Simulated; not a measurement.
**How settings move the results for EuS**

```
CELL_PARAMETERS angstrom
0.00000 2.97850 2.97850
2.97850 0.00000 2.97850
2.97850 2.97850 0.00000
ATOMIC_POSITIONS crystal
Eu 0.00000 0.00000 0.00000
S 0.50000 0.50000 0.50000
```

Atoms are numbered in the order listed.

The cell is COD entry 1010394, as deposited and not checked against the literature; nothing was relaxed. It is an old determination, and later ones may differ.

Semilocal functionals without a Hubbard term describe localised f shells poorly; where the shell is localised, the real material differs.

The magnetic state is the one reached from the start moments; no search over orders was made, so it needn't be the ground state.

Spin–orbit coupling is left out, though it moves levels of the heavy atoms by tenths of an eV or more.

Computed with DFT, PBE, all-electron LAPW, scalar-relativistic.

Sampling and basis: a Γ-centred 10×10×10 k mesh, Fermi–Dirac smearing of 0.05 eV, basis error target 0.25 meV/atom, spin-polarised from start moments Eu1 7 μB. One setting is then changed at a time.

```json
{"k mesh": "10×10×10 (base)", "free energy less the base's (meV/atom)": "0.0", "P (GPa)": "-2.39", "moment (μB)": "6.986", "cutoff chosen (eV)": "238"}
{"k mesh": "3×3×3", "free energy less the base's (meV/atom)": "22.5", "P (GPa)": "-2.75", "moment (μB)": "7.000", "cutoff chosen (eV)": "238"}
{"k mesh": "5×5×5", "free energy less the base's (meV/atom)": "-1.2", "P (GPa)": "-2.45", "moment (μB)": "6.958", "cutoff chosen (eV)": "238"}
{"k mesh": "8×8×8", "free energy less the base's (meV/atom)": "-0.1", "P (GPa)": "-2.39", "moment (μB)": "6.983", "cutoff chosen (eV)": "238"}
{"k mesh": "14×14×14", "free energy less the base's (meV/atom)": "0.0", "P (GPa)": "-2.39", "moment (μB)": "6.984", "cutoff chosen (eV)": "238"}
```

Time and hardware: 5 timed runs behind this (inputs of 2 atoms) took 14 s to 1.7 min of wall time each (median 32 s), on one thread (processor not recorded). Launch command: `dft run input.yaml --threads 1 --pin off --max-ram 3072MiB --backend cpu --events-out ev --progress --plain --runs-dir out`. The program was a development build.
